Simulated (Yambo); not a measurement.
Here is a Yambo 5.3.0 calculation.

Contents of optics3.in:

```
optics
chi
Chimod= "IP"
% BndsRnXd
 1 | 33 |
%
% LongDrXd
 1 | 1 | 0 |
%
% QpntsRXd
 1 | 1 |
%
% EnRngeXd
 0 | 15 | eV
%
% DmRngeXd
 0.2 | 0.2 | eV
%
ETStpsXd= 150
```

scf.in

```
&CONTROL
  calculation = 'scf'
  prefix = 'pwscf'
  outdir = './tmp'
  pseudo_dir = './pseudo'
/
&SYSTEM
  ibrav = 0
  nat = 2
  ntyp = 2
  ecutwfc = 102
  nbnd = 26
  occupations = 'smearing'
  smearing = 'fd'
  degauss = 0.00367493
  force_symmorphic = .true.
/
&ELECTRONS
  conv_thr = 4d-10
  electron_maxstep = 120
  mixing_beta = 0.5
/
ATOMIC_SPECIES
Cd   112.4140 Cd.upf
Se    78.9710 Se.upf
CELL_PARAMETERS angstrom
   0.0000000000    2.8739580000    2.8739580000
   2.8739580000    0.0000000000    2.8739580000
   2.8739580000    2.8739580000    0.0000000000
ATOMIC_POSITIONS crystal
Cd     0.0000000000    0.0000000000    0.0000000000
Se     0.5000000000    0.5000000000    0.5000000000
K_POINTS automatic
12 12 12 0 0 0
```

File nscf.in:

```
&CONTROL
  calculation = 'nscf'
  prefix = 'pwscf'
  outdir = './tmp'
  pseudo_dir = './pseudo'
/
&SYSTEM
  ibrav = 0
  nat = 2
  ntyp = 2
  ecutwfc = 102
  nbnd = 38
  occupations = 'smearing'
  smearing = 'fd'
  degauss = 0.00367493
  force_symmorphic = .true.
/
&ELECTRONS
  conv_thr = 1d-08
  diago_full_acc = .true.
  diago_thr_init = 1d-06
/
ATOMIC_SPECIES
Cd   112.4140 Cd.upf
Se    78.9710 Se.upf
CELL_PARAMETERS angstrom
   0.0000000000    2.8739580000    2.8739580000
   2.8739580000    0.0000000000    2.8739580000
   2.8739580000    2.8739580000    0.0000000000
ATOMIC_POSITIONS crystal
Cd     0.0000000000    0.0000000000    0.0000000000
Se     0.5000000000    0.5000000000    0.5000000000
K_POINTS automatic
12 12 12 0 0 0
```

Potentials or basis: PseudoDojo 0.4.1 SR PBEsol standard.

Launch:

```bash
$ OMP_NUM_THREADS=1 pw.x -in scf.in > scf.out
$ OMP_NUM_THREADS=1 pw.x -in nscf.in > nscf.out
$ cd tmp/pwscf.save; p2y; mv SAVE ../..; cd ../..
$ OMP_NUM_THREADS=1 yambo
$ OMP_NUM_THREADS=1 yambo -F optics3.in -J optics3 -C optics3_out
```

Problem. What does it give for the band gap on the k mesh, mean-field level?

Solution. None (metal or under the smearing width).

Dielectric function (along the field direction of the input):
```tsv
energy (eV)	real part	imaginary part
0.30	12.56	0.45
0.81	12.12	1.03
1.31	14.01	2.26
1.81	14.59	3.60
2.32	16.93	7.41
2.82	13.67	12.31
3.32	8.70	18.08
3.83	-0.66	18.41
4.33	-3.10	9.09
4.83	-1.91	8.47
5.34	-1.64	6.30
5.84	-1.30	4.70
6.34	-1.29	4.29
6.85	-0.28	3.60
7.35	0.25	4.47
7.85	-1.33	4.80
8.36	-1.88	2.93
8.86	-1.51	2.57
9.36	-1.33	2.40
9.87	-1.23	1.97
10.37	-1.07	1.47
10.87	-0.80	1.29
11.38	-0.64	1.15
11.88	-0.43	0.86
12.38	-0.28	0.96
12.89	-0.08	0.91
13.39	-0.03	0.89
13.89	0.03	0.87
14.40	0.16	1.03
15.00	-0.07	0.92
```

Caveat: the intraband (Drude) term of the metal is left out; the ground state has no gap, which makes the many-body step unreliable; independent-particle spectra lack excitons.

The Yambo run behind this (2 atoms in its input) needed 4.8 s of wall time on one thread of AMD EPYC 9R45 (Zen 5). The host was shared, so the time is rough. The ground-state run before it isn't counted.
